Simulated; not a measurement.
K₄HgAs₂ (started from an entry of an open crystallographic database), relaxed with r2SCAN. Space group R-3m (No. 166), trigonal; a = 5.753 Å, c = 27.890 Å in the conventional setting, 38.07 Å³ an atom. Around K lie 3 As at 3.45 Å; around K lie 4 As at 3.30–3.48 Å; around Hg lie 2 As at 2.49 Å; around As lie 1 Hg at 2.49 Å and 7 K at 3.30–3.48 Å.

The questions ask for values computed with an electronic-structure code on this geometry. The values are computed, non-magnetic, and not measurements.

Task: What gap does r2SCAN give, and where are the band edges?

Result: r2SCAN gives an indirect gap of 1.09 eV, from F to Γ; the least direct gap is 1.15 eV at Γ.

Task: How does the gap change from r2SCAN to PBE+SOC (6×6×6)?

Result: The PBE+SOC gap is direct at Γ: 0.75 eV. Spin-orbit coupling itself accounts for -0.01 eV. The gap differs by -0.34 eV from r2SCAN's.

Task: Estimate the gap with PBE0 on 4×4×4.

Result: The PBE0 gap is indirect, 1.98 eV (F to Γ), below the direct gap of 2.05 eV at Γ. The gap differs by +0.89 eV from r2SCAN's.

Task: Order these levels by the gap that they give, smallest first.
A. r2SCAN
B. PBE
C. HSE06
D. PBE0

Result: B (0.77 eV), A (1.09 eV), C (1.36 eV), D (1.98 eV).

Task: What do these levels agree on?

Result: r2SCAN covers 54 % of the step from PBE to HSE06. Spin-orbit coupling moves the least or the direct gap by up to 0.08 eV, so it is at the margin where a tenth of an eV counts. The levels disagree on the kind of gap: direct with PBE+SOC; indirect with PBE, r2SCAN, HSE06, PBE0.

Only the levels marked +SOC include spin-orbit coupling.

Run times: 7 timed runs behind this (inputs of 7 atoms) needed 11 s to 1.8 min of wall time each (median 46 s), on 2 threads of AMD EPYC 7R13 (Zen 3), plus one NVIDIA H100 GPU for 3 of the runs. Of these: PBE band structure, 16 s on 2 threads; PBE relaxation, 46 s on 2 threads; PBE0 single point, 71 s on one NVIDIA H100 GPU, with 2 threads; HSE06 single point, 1.8 min on one NVIDIA H100 GPU, with 2 threads. This isn't a like-for-like benchmark. The hosts were shared with other jobs. The program was a development build.
